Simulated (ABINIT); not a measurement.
SnSeS, 3 atoms in the cell. It takes space group P3m1 (No. 156, trigonal). The conventional cell has a = 3.760 Å, b = 3.760 Å, c = 6.364 Å, α = 90.00°, β = 90.00°, γ = 120.00°. Sn (site symmetry 3m) is surrounded by 3 S at 2.61 Å and 3 Se at 2.69 Å. Se (site symmetry 3m) has 3 Sn at 2.69 Å as nearest neighbours. S (site symmetry 3m) has 3 Sn at 2.61 Å as nearest neighbours. The cell comes from a database or a generator and needn't be the stable form of this composition.

```yaml
Program: ABINIT 10.8.3 (patched build)
Task: band structure
Functional: PBEsol
Potentials_or_basis: JTH PAW PBE v2.0
Cutoff: 599 eV
k_mesh: 8 × 8 × 4
Occupations: fermi-dirac, width 0.05 eV
Spin: no spin polarisation
Fine-grid_cutoff: 1197.3 eV
```

Potentials or basis: JTH PAW PBE v2.0.

Run with:

```bash
$ abinit run.abi > log 2>&1
```

Hardware: 1 thread of Arm Neoverse V2 (shared host).

Problem. Estimate the wall time of this run.

Solution. It took 120 s on 1 thread of Arm Neoverse V2, on a shared host, peak memory 0.18 GiB. Counts: scf iterations 12, mpi ranks 1, k points 35, bands 17, plane waves 2616.
